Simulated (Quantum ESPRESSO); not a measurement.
# AlAs (F-43m) in Quantum ESPRESSO: settings compared, part 2 of 2

Quantum ESPRESSO 7.5. The steps go on from the part before.

## 3. Single point, PBE

File scf.in:

```
&CONTROL
  calculation = 'scf'
  prefix = 'pwscf'
  outdir = './tmp'
  pseudo_dir = './pseudo'
/
&SYSTEM
  ibrav = 0
  nat = 2
  ntyp = 2
  ecutwfc = 84
  nbnd = 15
  occupations = 'smearing'
  smearing = 'fd'
  degauss = 0.00367493
  force_symmorphic = .true.
/
&ELECTRONS
  conv_thr = 4d-10
  electron_maxstep = 120
  mixing_beta = 0.5
/
ATOMIC_SPECIES
As    74.9216 As.upf
Al    26.9815 Al.upf
CELL_PARAMETERS angstrom
   0.0000000000    2.8304000000    2.8304000000
   2.8304000000    0.0000000000    2.8304000000
   2.8304000000    2.8304000000    0.0000000000
ATOMIC_POSITIONS crystal
As     0.7500000000    0.7500000000    0.7500000000
Al     0.0000000000    0.0000000000    0.0000000000
K_POINTS automatic
8 8 8 0 0 0
```

File nscf.in:

```
&CONTROL
  calculation = 'nscf'
  prefix = 'pwscf'
  outdir = './tmp'
  pseudo_dir = './pseudo'
/
&SYSTEM
  ibrav = 0
  nat = 2
  ntyp = 2
  ecutwfc = 84
  nbnd = 109
  occupations = 'fixed'
  force_symmorphic = .true.
/
&ELECTRONS
  conv_thr = 1d-08
  diago_full_acc = .true.
  diago_thr_init = 1d-06
/
ATOMIC_SPECIES
As    74.9216 As.upf
Al    26.9815 Al.upf
CELL_PARAMETERS angstrom
   0.0000000000    2.8304000000    2.8304000000
   2.8304000000    0.0000000000    2.8304000000
   2.8304000000    2.8304000000    0.0000000000
ATOMIC_POSITIONS crystal
As     0.7500000000    0.7500000000    0.7500000000
Al     0.0000000000    0.0000000000    0.0000000000
K_POINTS automatic
4 4 4 0 0 0
```

Potentials or basis: PseudoDojo 0.4.1 SR PBE standard.

Command:

```console
$ OMP_NUM_THREADS=1 pw.x -in scf.in > scf.out
$ OMP_NUM_THREADS=1 pw.x -in nscf.in > nscf.out
```

scf.out:

```text
This program is part of the open-source Quantum ESPRESSO suite
     for quantum simulation of materials; please cite
[... 9 lines left out ...]
     --------------------
     sticks:   dense  smooth     PW     G-vecs:    dense   smooth      PW
     Sum        1333    1333    379                31879    31879    5029

     Using Slab Decomposition

     bravais-lattice index     =            0
     lattice parameter (alat)  =       7.5642  a.u.
     unit-cell volume          =     306.0343 (a.u.)^3
     number of atoms/cell      =            2
     number of atomic types    =            2
     number of electrons       =        18.00
     number of Kohn-Sham states=           15
     kinetic-energy cutoff     =      84.0000  Ry
     charge density cutoff     =     336.0000  Ry
     scf convergence threshold =      4.0E-10
     mixing beta               =       0.5000
     number of iterations used =            8  plain     mixing
     Exchange-correlation= PBE
                           (   1   4   3   4   0   0   0)

     celldm(1)=   7.564177  celldm(2)=   0.000000  celldm(3)=   0.000000
     celldm(4)=   0.000000  celldm(5)=   0.000000  celldm(6)=   0.000000

     crystal axes: (cart. coord. in units of alat)
               a(1) = (   0.000000   0.707107   0.707107 )
               a(2) = (   0.707107   0.000000   0.707107 )
               a(3) = (   0.707107   0.707107   0.000000 )

     reciprocal axes: (cart. coord. in units 2 pi/alat)
               b(1) = ( -0.707107  0.707107  0.707107 )
               b(2) = (  0.707107 -0.707107  0.707107 )
               b(3) = (  0.707107  0.707107 -0.707107 )

     PseudoPot. # 1 for As read from file:
     As.upf
     Pseudo is Norm-conserving + core correction, Zval = 15.0
     Generated using ONCVPSP code by D. R. Hamann
     Using radial grid of 1358 points,  6 beta functions with:
[... 73 lines left out ...]
     Davidson diagonalization with overlap
     ethr =  1.00E-02,  avg # of iterations =  5.8

     Threshold (ethr) on eigenvalues was too large:
     Diagonalizing with lowered threshold

     Davidson diagonalization with overlap
     ethr =  3.56E-04,  avg # of iterations =  2.8

     total energy              =    -216.83366442 Ry
     estimated scf accuracy    <       0.06422463 Ry
[... 50 lines left out ...]
     iteration #  9     ecut=    84.00 Ry     beta= 0.50
     Davidson diagonalization with overlap
     ethr =  8.20E-12,  avg # of iterations =  2.0

     End of self-consistent calculation

          k = 0.0000 0.0000 0.0000 (  3943 PWs)   bands (ev):

   -27.9587 -27.9587 -27.9587 -27.9474 -27.9474  -5.3694   6.5003   6.5003
     6.5003   8.5463  10.7973  10.7973  10.7973  15.5475  15.5478
[... 93 lines left out ...]
   -27.9588 -27.9572 -27.9570 -27.9477 -27.9468  -3.4364   1.3332   3.0908
     4.7002   8.7435  11.4806  14.6791  14.8304  15.2481  16.2898

          k =-0.7071 0.0000 0.0000 (  3984 PWs)   bands (ev):

   -27.9594 -27.9567 -27.9567 -27.9479 -27.9465  -3.4060   1.0770   4.3289
     4.3289   7.9396   8.8039  16.8278  16.8278  18.2555  19.1648

          k = 0.3536 0.1768 0.0000 (  3978 PWs)   bands (ev):
[... 26 lines left out ...]
   -27.9583 -27.9578 -27.9571 -27.9475 -27.9470  -3.5788   1.5196   3.1548
     4.6170  10.1757  11.7820  12.5504  14.3065  15.0828  16.4807

          k =-0.7071 0.1768-0.0000 (  3982 PWs)   bands (ev):

   -27.9591 -27.9571 -27.9567 -27.9478 -27.9467  -3.3902   1.2256   3.8096
     3.9637   9.0017   9.9088  14.6316  15.3644  17.0907  18.8882

          k =-0.7071 0.3536 0.0000 (  3996 PWs)   bands (ev):

   -27.9583 -27.9579 -27.9567 -27.9476 -27.9469  -3.3742   1.4191   3.3264
     3.6795  10.8318  12.1486  12.2104  12.5723  17.1079  18.8787

     the Fermi energy is     7.2276 ev

!    total energy              =    -216.83966609 Ry
     estimated scf accuracy    <          1.5E-10 Ry
     smearing contrib. (-TS)   =      -0.00000000 Ry
     internal energy E=F+TS    =    -216.83966609 Ry

     The total energy is F=E-TS. E is the sum of the following terms:
     one-electron contribution =    -135.00580131 Ry
     hartree contribution      =      74.91362361 Ry
     xc contribution           =     -49.70876235 Ry
     ewald contribution        =    -107.03872604 Ry

     convergence has been achieved in   9 iterations

=------------------------------------------------------------------------------=
   JOB DONE.
=------------------------------------------------------------------------------=
```

It took 55 s on 1 thread of Arm Neoverse V2, shared host; peak memory 0.08 GiB.

What came out:

```yaml
Band_gap_on_the_k_mesh_mean-field_level: 1.44 eV, indirect (least direct gap 2.05 eV)
```

Caveat: the k mesh is coarse (spacing up to 0.48 Å⁻¹), so the values aren't converged. A k mesh can miss the band edges.

## 4. Single point, PBEsol

scf.in is that of step 3.

Changes to nscf.in since step 3:

```diff
@@ -11,3 +11,3 @@
   ecutwfc = 84
-  nbnd = 109
+  nbnd = 69
   occupations = 'fixed'
```

Potentials or basis: PseudoDojo 0.4.1 SR PBEsol standard.

Command:

```console
$ OMP_NUM_THREADS=1 pw.x -in scf.in > scf.out
$ OMP_NUM_THREADS=1 pw.x -in nscf.in > nscf.out
```

scf.out:

```text
This program is part of the open-source Quantum ESPRESSO suite
     for quantum simulation of materials; please cite
[... 9 lines left out ...]
     --------------------
     sticks:   dense  smooth     PW     G-vecs:    dense   smooth      PW
     Sum        1333    1333    379                31879    31879    5029

     Using Slab Decomposition

     bravais-lattice index     =            0
     lattice parameter (alat)  =       7.5642  a.u.
     unit-cell volume          =     306.0343 (a.u.)^3
     number of atoms/cell      =            2
     number of atomic types    =            2
     number of electrons       =        18.00
     number of Kohn-Sham states=           15
     kinetic-energy cutoff     =      84.0000  Ry
     charge density cutoff     =     336.0000  Ry
     scf convergence threshold =      4.0E-10
     mixing beta               =       0.5000
     number of iterations used =            8  plain     mixing
     Exchange-correlation= PBESOL
                           (   1   4  10   8   0   0   0)

     celldm(1)=   7.564177  celldm(2)=   0.000000  celldm(3)=   0.000000
     celldm(4)=   0.000000  celldm(5)=   0.000000  celldm(6)=   0.000000

     crystal axes: (cart. coord. in units of alat)
               a(1) = (   0.000000   0.707107   0.707107 )
               a(2) = (   0.707107   0.000000   0.707107 )
               a(3) = (   0.707107   0.707107   0.000000 )

     reciprocal axes: (cart. coord. in units 2 pi/alat)
               b(1) = ( -0.707107  0.707107  0.707107 )
               b(2) = (  0.707107 -0.707107  0.707107 )
               b(3) = (  0.707107  0.707107 -0.707107 )

     PseudoPot. # 1 for As read from file:
     As.upf
     Pseudo is Norm-conserving + core correction, Zval = 15.0
     Generated using ONCVPSP code by D. R. Hamann
     Using radial grid of 1342 points,  6 beta functions with:
[... 73 lines left out ...]
     Davidson diagonalization with overlap
     ethr =  1.00E-02,  avg # of iterations =  5.8

     Threshold (ethr) on eigenvalues was too large:
     Diagonalizing with lowered threshold

     Davidson diagonalization with overlap
     ethr =  3.42E-04,  avg # of iterations =  2.9

     total energy              =    -216.56482236 Ry
     estimated scf accuracy    <       0.06174590 Ry
[... 64 lines left out ...]
     iteration # 11     ecut=    84.00 Ry     beta= 0.50
     Davidson diagonalization with overlap
     ethr =  3.34E-12,  avg # of iterations =  2.0

     End of self-consistent calculation

          k = 0.0000 0.0000 0.0000 (  3943 PWs)   bands (ev):

   -28.0667 -28.0667 -28.0667 -28.0547 -28.0547  -5.4907   6.4046   6.4046
     6.4046   8.3554  10.6734  10.6734  10.6734  15.4372  15.4385
[... 93 lines left out ...]
   -28.0668 -28.0652 -28.0650 -28.0550 -28.0541  -3.5533   1.2294   2.9546
     4.5947   8.5529  11.3185  14.5379  14.6599  15.0878  16.1549

          k =-0.7071 0.0000 0.0000 (  3984 PWs)   bands (ev):

   -28.0674 -28.0647 -28.0647 -28.0553 -28.0538  -3.5235   0.9683   4.2208
     4.2208   7.7302   8.6329  16.6692  16.6692  18.0404  19.0561

          k = 0.3536 0.1768 0.0000 (  3978 PWs)   bands (ev):
[... 26 lines left out ...]
   -28.0663 -28.0659 -28.0651 -28.0548 -28.0543  -3.6958   1.4134   3.0209
     4.5029  10.0031  11.6121  12.4024  14.1420  14.9379  16.3348

          k =-0.7071 0.1768-0.0000 (  3982 PWs)   bands (ev):

   -28.0671 -28.0651 -28.0647 -28.0551 -28.0540  -3.5074   1.1203   3.6888
     3.8414   8.8078   9.7495  14.4696  15.2179  16.9204  18.7795

          k =-0.7071 0.3536 0.0000 (  3996 PWs)   bands (ev):

   -28.0663 -28.0659 -28.0647 -28.0549 -28.0542  -3.4911   1.3202   3.1940
     3.5492  10.6432  12.0243  12.0496  12.3968  16.9417  18.7724

     the Fermi energy is     7.0751 ev

!    total energy              =    -216.57001740 Ry
     estimated scf accuracy    <          1.1E-10 Ry
     smearing contrib. (-TS)   =      -0.00000000 Ry
     internal energy E=F+TS    =    -216.57001740 Ry

     The total energy is F=E-TS. E is the sum of the following terms:
     one-electron contribution =    -135.19098043 Ry
     hartree contribution      =      74.85442911 Ry
     xc contribution           =     -49.19474004 Ry
     ewald contribution        =    -107.03872604 Ry

     convergence has been achieved in  11 iterations

=------------------------------------------------------------------------------=
   JOB DONE.
=------------------------------------------------------------------------------=
```

nscf.out:

```text
This program is part of the open-source Quantum ESPRESSO suite
     for quantum simulation of materials; please cite
         "P. Giannozzi et al., J. Phys.:Condens. Matter 21 395502 (2009);
         "P. Giannozzi et al., J. Phys.:Condens. Matter 29 465901 (2017);
         "P. Giannozzi et al., J. Chem. Phys. 152 154105 (2020);
[... 191 lines left out ...]
    52.3409  52.3934  54.7502  55.2852  56.3076  58.3144  58.7352  58.8737
    59.4321  60.5184  60.7721  61.6062  62.9074  63.0530  63.9777  64.0071
    65.0814  66.3572  66.9608  67.2701  67.2816

     highest occupied, lowest unoccupied level (ev):     6.4046    7.7302

=------------------------------------------------------------------------------=
   JOB DONE.
=------------------------------------------------------------------------------=
```

Run time: 44 s. Hardware: 1 thread of Arm Neoverse V2, shared host; peak memory 0.08 GiB.

What came out:

```yaml
Band_gap_on_the_k_mesh_mean-field_level: 1.33 eV, indirect (least direct gap 1.95 eV)
```

Levels at points of the mesh, in eV from the valence-band top:
| k point | band 7 | band 8 | band 9 | band 10 | band 11 | band 12 |
| --- | --- | --- | --- | --- | --- | --- |
| (0.00, 0.00, 0.00) | 0.00 | 0.00 | 0.00 | 1.95 | 4.27 | 4.27 |
| (0.00, 0.00, -0.50) | -5.60 | -0.83 | -0.83 | 2.07 | 4.64 | 4.64 |
| (0.00, -0.50, -0.50) | -5.44 | -2.18 | -2.18 | 1.33 | 2.23 | 10.26 |

Caveat: the k mesh is coarse (spacing up to 0.48 Å⁻¹), so the values aren't converged. As with any semilocal functional, this PBEsol gap is likely too small.

## 5. Summary

| level | potentials or basis | k mesh | k mesh of the self-consistent run | mesh quality | gap on the mesh (eV) |
| --- | --- | --- | --- | --- | --- |
| PBEsol | PseudoDojo 0.4.1 SR PBEsol standard | 16 × 16 × 16 | 16 × 16 × 16 | not flagged | 1.33 |
| PBE | PseudoDojo 0.4.1 SR PBE standard | 4 × 4 × 4 | 8 × 8 × 8 | coarse | 1.44 |
| PBEsol | PseudoDojo 0.4.1 SR PBEsol standard | 4 × 4 × 4 | 8 × 8 × 8 | coarse | 1.33 |

Alike in all rows: task single point; no spin polarisation; cell as given; cutoff (eV) 1143; smearing fixed.

Caveats: some runs use coarse meshes.

Absolute energies hang on the potentials; compare differences alone.
